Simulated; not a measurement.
# BeSe (F-43m), symmetry broken, then relaxed

The calculation used DFT LDA, scalar-relativistic, plane waves, PAW. Settings: plane waves to 420 eV, k-mesh 4×4×4 (Γ-centred), Gaussian smearing 0.05 eV. No spin polarisation. Energies are free energies at this smearing, counted from the undisturbed cell; pressure is positive in compression.

The undisturbed cell (relaxed at this level):

```
Be Se
1.0
     5.08146    0.00000    0.00000
     0.00000   -5.08146    0.00000
     0.00000    0.00000   -5.08146
Be Se
4 4
Direct
  0.00000 0.00000 0.00000
  0.50000 0.50000 0.00000
  0.50000 0.00000 0.50000
  0.00000 0.50000 0.50000
  0.75000 0.75000 0.75000
  0.25000 0.25000 0.75000
  0.25000 0.75000 0.25000
  0.75000 0.25000 0.25000
```

The atoms are displaced (Å, in the unstrained cell):

```tsv
atom	ux	uy	uz
Be1	-0.002	-0.001	0.007
Be2	-0.002	-0.001	0.007
Be3	0.014	0.010	-0.050
Be4	-0.002	-0.001	0.007
Se5	-0.002	-0.001	0.007
Se6	-0.002	-0.001	0.007
Se7	-0.002	-0.001	0.007
Se8	-0.002	-0.001	0.007
```

Cell and atoms are then relaxed.

Question: Does the relaxation return to the undisturbed structure?

Answer: Yes (up to a choice of domain or origin): same space group and volume, and an energy 0.0 meV/atom from it. The disturbance itself cost 2.0 meV/atom. The final space group reads F-43m (tolerance 0.05 Å) and the volume changes by 0.00 %.

Final structure:

```
Be Se
1.0
     5.08157   -0.00022    0.00006
     0.00022   -5.08158   -0.00008
    -0.00006   -0.00008   -5.08138
Be Se
4 4
Direct
  0.00000 0.00003 0.99998
  0.49997 0.50000 0.99998
  0.50003 0.99997 0.50008
  0.00000 0.50000 0.49990
  0.75003 0.74997 0.75003
  0.24999 0.25001 0.75000
  0.25002 0.75003 0.25002
  0.74997 0.24998 0.25001
```

The relaxation, step by step (energy from the first step; small jumps at an unchanged geometry come where the plane waves are selected anew for the new cell):

```
step  ΔE (meV/atom) largest force component (eV/Å) pressure (GPa)
   1            0.0                           0.502            0.05
   2           -1.7                           0.156            0.03
   3           -2.0                           0.002            0.00
   4           -2.0                           0.002            0.00
```

Cost: 3 runs of about 1.4 core-minutes in all, on Intel Xeon Platinum 8375C (Ice Lake) (shared hosts).